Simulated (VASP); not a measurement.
A run of VASP 6.6.1 is set up as follows.

The input POSCAR:

```
Cs2O
1.0
    2.1280000000      1.2286013728      6.3300000000
   -2.1280000000      1.2286013728      6.3300000000
    0.0000000000     -2.4572027457      6.3300000000
Cs O
2 1
Direct
    0.7440000000      0.7440000000      0.7440000000
    0.2560000000      0.2560000000      0.2560000000
    0.0000000000      0.0000000000      0.0000000000
```

The input INCAR.step1:

```
ALGO = Normal ; EDIFF = 1E-8
ENCUT = 450 ; GGA = PE
ISMEAR = 0 ; LASPH = T
LCHARG = F ; LREAL = F
LWAVE = T ; NELM = 80
PREC = Accurate ; SIGMA = 0.01
```

Contents of INCAR.step2:

```
ALGO = Exact ; EDIFF = 1E-8
ENCUT = 450 ; GGA = PE
ISMEAR = 0 ; ISTART = 1
LASPH = T ; LCHARG = F
LOPTICS = T ; LREAL = F
LWAVE = T ; NBANDS = 254
NELM = 1 ; PREC = Accurate
SIGMA = 0.01
```

File INCAR.step3:

```
ALGO = EVGW0 ; EDIFF = 1E-8
ENCUT = 450 ; ENCUTGW = 150
GGA = PE ; ISMEAR = 0
ISTART = 1 ; LASPH = T
LCHARG = F ; LREAL = F
LWAVE = F ; NBANDS = 254
NBANDSGW = 20 ; NELMGW = 1
NOMEGA = 48 ; PREC = Accurate
PRECFOCK = Fast ; SIGMA = 0.01
```

File KPOINTS:

```
k-points
0
Gamma
  4 4 4
```

Potentials or basis: VASP PAW PBE potentials, release 64 (Cs_sv_GW, O_GW).

Run with:

```bash
$ cat potpaw_PBE.64/Cs_sv_GW/POTCAR potpaw_PBE.64/O_GW/POTCAR > POTCAR
$ cp INCAR.step1 INCAR
$ mpirun -np 1 vasp_std > vasp.out
$ cp INCAR.step2 INCAR
$ mpirun -np 1 vasp_std > vasp.out
$ cp INCAR.step3 INCAR
$ mpirun -np 1 vasp_std > vasp.out
```

(1) Predict the quasiparticle gap.

(2) Estimate the least direct quasiparticle gap.

(3) Estimate the band gap on the k mesh, mean-field level.

Answers

(1) 1.79 eV.

(2) 2.44 eV.

(3) 1.13 eV, indirect (least direct gap 1.75 eV).

Caveat: the k mesh is coarse (spacing up to 0.43 Å⁻¹), so the values aren't converged; bands, screening cutoff and mesh are small and nothing is extrapolated, so the quasiparticle values aren't converged; spin-orbit coupling is left out, which moves the levels of the heavy elements.

Run time: the VASP run behind this (3 atoms in its input) needed 84 min on one MPI rank of AMD EPYC 7R43 (Zen 3). The host was shared with other jobs.
